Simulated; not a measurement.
Several inputs for ZnH₆Se₂O₈

Cell: an entry of the Crystallography Open Database (COD), atoms as given.

```cif
data_ZnH6Se2O8
_symmetry_space_group_name_H-M 'P2_1/c'
_symmetry_Int_Tables_number 14
_cell_length_a 7.1550
_cell_length_b 6.8880
_cell_length_c 8.4340
_cell_angle_alpha 90.000
_cell_angle_beta 118.650
_cell_angle_gamma 90.000
loop_
_atom_site_label
_atom_site_type_symbol
_atom_site_symmetry_multiplicity
_atom_site_Wyckoff_symbol
_atom_site_fract_x
_atom_site_fract_y
_atom_site_fract_z
Zn Zn 2 a 0.0000 0.0000 0.0000
H3 H 4 e 0.2034 0.8369 0.5818
H7 H 4 e 0.5025 0.5236 0.7378
H11 H 4 e 0.1147 0.7118 0.8785
Se Se 4 e 0.3234 0.2294 0.8749
O19 O 4 e 0.0811 0.3351 0.3364
O23 O 4 e 0.8091 0.2669 0.4998
O27 O 4 e 0.2783 0.0792 0.2399
O31 O 4 e 0.3537 0.0428 0.7419
```

One atom of each set is listed.

Reference run. All values are calculated (DFT, PBE, plane waves and PAW, scalar-relativistic, 420 eV cutoff, Γ-centred 4×4×4 k-points, Fermi–Dirac smearing 0.02 eV), not measured.

It gives V_zz (10²¹ V/m²) Se -35.4 (η 0.34), O19 13.71 (η 0.20), H3 4.05 (η 0.09), among others. Each of these runs changes the input as listed (caps on SCF iterations aside):

A. basis.ecutwfc: not typed → 250 eV; scf.mixing.algorithm: not typed → msr1; scf.mixing.beta: not typed → 0.5; scf.mixing.ndim: not typed → 16
B. scf.occupations: {method: fermi_dirac, width: 0.02} → not typed

(1) How does each run end, and how far do the gradients move?

Results:

(1) 

```
run   Se V_zz (η)  O19 V_zz (η)  H3 V_zz (η)  largest change of a gradient tensor, all atoms                                                                                                          note
  A  -35.4 (0.36)  12.78 (0.18)  3.71 (0.09)                                            1.30                                                                   converged; cutoff below the recommended one
  B             –             –            –                                               –  refused: `scf.occupations.method` is required: fixed only where the cell keeps a band gap throughout the run
```

Run A moves a gradient tensor by up to 1.30, on O23 (V_zz from -11.63 to -10.33). Run B holds no occupation method.

In run A the shift comes from basis.ecutwfc: the other keys steer the path to self-consistency or leave the density as it is.

On the reference run: The calculated pressure of 7 GPa (PBE) comes largely from the unrelaxed atoms: it is 1.8 GPa once they are relaxed in the same cell. The largest force is 1.5 eV/Å, so the atoms aren't at the calculated equilibrium and relaxing them would move these values. The lattice is static: at room temperature water may turn and average the couplings of its hydrogen.
